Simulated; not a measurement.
MnNi3:

```
Ni Mn
1.0
     3.59300    0.00000    0.00000
     0.00000    3.59300    0.00000
     0.00000    0.00000    3.59300
Ni Mn
3 1
Direct
  0.50000 0.50000 0.00000
  0.50000 0.00000 0.50000
  0.00000 0.50000 0.50000
  0.00000 0.00000 0.00000
```

Program: an electronic-structure code. Alike in all runs: task single point; level PBEsol; potentials or basis built-in PAW; cell as given; cutoff (eV) 420; smearing fermi-dirac 0.05 eV. Hardware: 2 threads of Arm Neoverse V2 (shared host).

Order these runs on this cell by their wall time, lowest first.
A. spin non-collinear, random start; k mesh 5 × 5 × 5
B. spin off; k mesh 7 × 7 × 7
C. spin collinear, antiferromagnetic start; k mesh 7 × 7 × 7

B (1.4 s), C (15 s), A (38 s).

Caveats: the starting moments weren't kept (some runs).
